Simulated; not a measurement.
# EuAg4Sb2 under changes of volume

One of the cells (22.720 Å³/atom); the others are scaled copies at fixed shape and fractional positions:

```
Eu Sb Ag
1.0
     2.36195    1.36367    8.22967
    -2.36195    1.36367    8.22967
     0.00000   -2.72734    8.22967
Eu Sb Ag
1 2 4
Cartesian
  0.0000 0.0000 0.0000
  0.0000 0.0000 18.3602
  0.0000 0.0000 6.3288
  0.0000 0.0000 13.9713
  0.0000 0.0000 10.7177
  0.0000 0.0000 21.1841
  0.0000 0.0000 3.5049
```

```yaml
Program: an electronic-structure code
Functional: PBEsol
Potentials_or_basis: built-in PAW
Cutoff: "420 eV (not typed: the program's choice for these potentials)"
k_mesh: 7 × 7 × 7
Occupations: fermi-dirac, width 0.05 eV
Spin: collinear spin, ferromagnetic start
Starting_moments: "[7.0, 0.0, 0.0, 0.0, 0.0, 0.0, 0.0] μB"
```

| volume (Å³/atom) | energy over the lowest point (meV/atom) | pressure (GPa) | moment (μB per cell) | largest force (eV/Å) |
| --- | --- | --- | --- | --- |
| 21.357 | 1.98 | 1.6 | 6.89 | 0.550 |
| 21.812 | 0.00 | -0.1 | 6.90 | 0.419 |
| 22.266 | 2.57 | -1.6 | 6.91 | 0.299 |
| 22.720 | 9.11 | -3.0 | 6.92 | 0.189 |
| 23.175 | 19.13 | -4.1 | 6.93 | 0.089 |
| 23.629 | 32.18 | -5.1 | 6.93 | 0.081 |
| 24.084 | ? | ? | ? | ? |

Q: What does the run at 24.084 Å³/atom give?

A: Energy over the lowest point 47.85 meV/atom; pressure -6.0 GPa; moment 6.94 μB per cell; largest force 0.092 eV/Å.

Worked out: A Birch-Murnaghan fit of order 3 (a polynomial in V^(-2/3)) to the other rows has its minimum at 21.77 Å³/atom with B0 = V·E''(V) = 78 GPa and B' = 5.4 at fixed shape and positions, which overstates the stiffness. It gives 47.90 meV/atom at 24.084 Å³/atom, against the run's 47.85, and -dE/dV = -6.0 GPa, against -6.0. A straight line through the other rows of the moment, of slope 0.0189 μB per Å³/atom, extrapolates to 6.94 μB, against the run's 6.94.

Energies are extrapolated to zero smearing.

Caveats: a cell with one magnetic atom can't hold antiferromagnetic order, which such compounds often take; without U or exact exchange the f levels are misplaced, which can close gaps and shift moments and volumes; the PAW data sets come from PBE, with cores solved anew for the run's functional, which leaves a small shift of forces and pressure.

Run times: 7 timed runs behind this (PBEsol single point; inputs of 7 atoms) took 31 to 44 s of wall time each (median 40 s), on 4 threads of Arm Neoverse V2. Launch command: `dft run input.yaml --threads 4 --pin off --max-ram 11264MiB --backend cpu --events-out ev --progress --plain --runs-dir out`. The hosts were shared with other jobs. The program was a development build.
